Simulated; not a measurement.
**In2Se3: the band gap up the ladder of functionals**

The task here is to estimate one member of a computed series from the others.

Program: an electronic-structure code. PAW datasets, plane waves. Computed at 0 K without zero-point motion; spin polarisation is off.

**Starting point**

The cell was relaxed beforehand with r2SCAN+rVV10.

The symmetry is P-3m1 (No. 164, trigonal); conventional cell a = 3.958 Å, c = 9.538 Å, 25.88 Å³ an atom. Around In lie 6 Se at 2.64–2.95 Å; around Se lie 6 In at 2.95 Å; around Se lie 3 In at 2.64 Å.

Coordinates:

```
CELL_PARAMETERS angstrom
3.95784 0.00086 -0.00312
1.97807 3.42818 -0.00624
0.00898 0.01537 9.53831
ATOMIC_POSITIONS crystal
In 0.33334 0.33342 0.80520
In 0.66666 0.66658 0.19480
Se 0.00000 0.00000 0.00000
Se 0.33332 0.33313 0.33398
Se 0.66668 0.66687 0.66602
```

The first run:

Input file input.yaml:

```yaml
crystal:
  lattice:
    - [3.9578380384, 0.0008597349, -0.0031161265]
    - [1.9780653232, 3.4281829291, -0.0062375196]
    - [0.0089802005, 0.0153742673, 9.5383080268]
  atoms:
    - { symbol: In, position: [0.3333369868, 0.3334246345, 0.8051966993] }
    - { symbol: In, position: [0.6666630132, 0.6665753655, 0.1948033007] }
    - { symbol: Se, position: [0.0, 0.0, 0.0] }
    - { symbol: Se, position: [0.3333246408, 0.3331271443, 0.3339777155] }
    - { symbol: Se, position: [0.6666753592, 0.6668728557, 0.6660222845] }
kpoints:
  mp_grid: { grid: [12, 12, 4] }
  band_path:
    path:
      - [[0.0, 0.0, 0.0], [-0.5, -1.073869199418e-16, -4.122002536929e-17]]
      - [[-1.267457893293e-21, -5.592279897781e-20, -0.5], [0.0, 0.0, 0.0], [2.264153117364e-17, -0.5, 1.524113405892e-16]]
      - [[-0.5, -0.5, -0.5], [0.0, 0.0, 0.0], [2.26129978626e-17, -0.5, -0.5]]
      - [[-0.5, -0.5, 1.115004203398e-16], [0.0, 0.0, 0.0], [-0.5, -1.038300327981e-16, -0.5]]
    npoints: 10
hamiltonian:
  xc: pbe
scf:
  occupations: { method: fermi_dirac, width: 0.02 }
  n_extra_bands: 5
output:
  forces: true
  stress: true
  eigenvalues: true
```

On the command line:

```bash
$ dft run input.yaml --threads 2 --pin off --max-ram 29491MiB --backend cpu --events-out ev --progress --plain --runs-dir out
```

Among the steps run: Band structure with PBE; r2SCAN at the same geometry; Single point with HSE06; Single point with PBE+SOC; Single point with PBE0; Single point with LDA.

One of the session's tables, all rows but one given; the rest of the session is left out.

```
  level  gap (eV)
    PBE         ?
 r2SCAN      0.32
  HSE06      0.62
PBE+SOC      0.02
   PBE0      1.26
    LDA     -0.13
```

Estimate the missing values for PBE.

The run gave: gap (eV): 0.03. In the column «gap (eV)» it lies between PBE+SOC (0.02) and r2SCAN (0.32).

Meshes: PBE 12×12×4, r2SCAN 12×12×4, HSE06 6×6×2, PBE+SOC 12×12×4, PBE0 6×6×2, LDA 12×12×4

PBE reaches 4 % of the HSE06 value, and r2SCAN 51 %. PBE0 lies 0.63 eV above HSE06, which differs from it by screening the long-range exchange.

To keep in mind: Warnings in the runs' records: stress scf threshold loose, stress exchange threshold loose.

Timing: 6 timed runs behind this (inputs of 5 atoms) needed 36 s to 2.2 min of wall time each (median 89 s), on 2 threads of AMD EPYC 7R13 (Zen 3), plus one NVIDIA H100 GPU for 3 of the runs. For example: LDA single point, 36 s on 2 threads; PBE band structure, 36 s on 2 threads; r2SCAN single point, 87 s on 2 threads; PBE0 single point, 90 s on one NVIDIA H100 GPU, with 2 threads; HSE06 single point, 2.2 min on one NVIDIA H100 GPU, with 2 threads. The times give a sense of scale, and aren't a controlled comparison. The hosts were shared with other jobs. The program was a development build.
